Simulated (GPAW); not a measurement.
Crystal: Hf.

```xyz
1
Lattice="0.0000 2.2200 2.2200 2.2200 0.0000 2.2200 2.2200 2.2200 0.0000" Properties=species:S:1:pos:R:3 pbc="T T T"
Hf    0.0000    0.0000    0.0000
```

This isn't the form of Hf at room conditions, which is hcp.

* Program: GPAW 26.7.0
* Task: relaxation of cell and atoms
* Functional: LDA
* Potentials or basis: the program's PAW data sets (release 1.2.1) made for this functional
* Cutoff: 600 eV
* Basis: pw
* k mesh: 10 × 10 × 10
* Occupations: fermi-dirac, width 0.05 eV
* Spin: no spin polarisation

At the start: pressure -5.4 GPa; volume 21.88 Å³/atom.

Task: Where does the relaxation end?

Result: Over 3 steps the energy falls by 18.1 meV/atom and the volume is 20.83 Å³/atom (-4.8 %); space group Fm-3m (No. 225, to 0.05 Å).

Step by step:
```csv
step,energy change (eV),largest force (eV/Å),pressure (GPa),volume (Å³)
1,0.0000,0.0000,-5.39,21.88
2,-0.0160,0.0000,-2.00,21.20
3,-0.0181,0.0000,0.08,20.83
```

Final structure:
```xyz
1
Lattice="0.0000 2.1839 2.1839 2.1839 0.0000 2.1839 2.1839 2.1839 0.0000" Properties=species:S:1:pos:R:3 pbc="T T T"
Hf    0.0000    0.0000    0.0000
```

Caveat: the real-space grid changes only in steps as the cell moves.

Time and hardware: the LDA cell relaxation behind this took 30 s of wall time on one thread of Arm Neoverse V1. The host was shared, so the time is rough.
